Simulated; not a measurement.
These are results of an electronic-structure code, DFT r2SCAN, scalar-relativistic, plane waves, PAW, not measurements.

Settings: cutoff 500 eV, Γ-centred mesh 9×9×4 on the computed 3-atom cell, Gaussian smearing of 0.02 eV; no spin polarisation.

```
CELL_PARAMETERS angstrom
3.78878 0.00000 0.00000
-1.89439 3.28118 0.00000
0.00000 0.00000 6.41239
ATOMIC_POSITIONS crystal
Sn 0.33333 0.66667 0.00765
Se 0.00000 0.00000 0.75771
S 0.66667 0.33333 0.23464
```

Task: Is this geometry at equilibrium? Which atom feels the largest force?

Result: It isn't. Atom 2 (Se) feels (0.00, 0.00, 0.23) eV/Å, 0.232 eV/Å in size.

Task: Give all forces and the stress.

Result:
```json
{"atom": "Sn1", "Fx": "0.000", "Fy": "0.000", "Fz": "-0.028"}
{"atom": "Se2", "Fx": "0.000", "Fy": "0.000", "Fz": "0.232"}
{"atom": "S3", "Fx": "0.000", "Fy": "0.000", "Fz": "-0.203"}
```
Stress (GPa, compression positive):
```
-1.66  0.00  0.00
 0.00 -1.66  0.00
 0.00  0.00 -1.40
```

 The cell holds layers, and where no dispersion correction was added their binding is poorly described.

The r2SCAN single point behind this (3 atoms in its input) took 16 s of wall time on one thread (processor not recorded). The program was a development build.
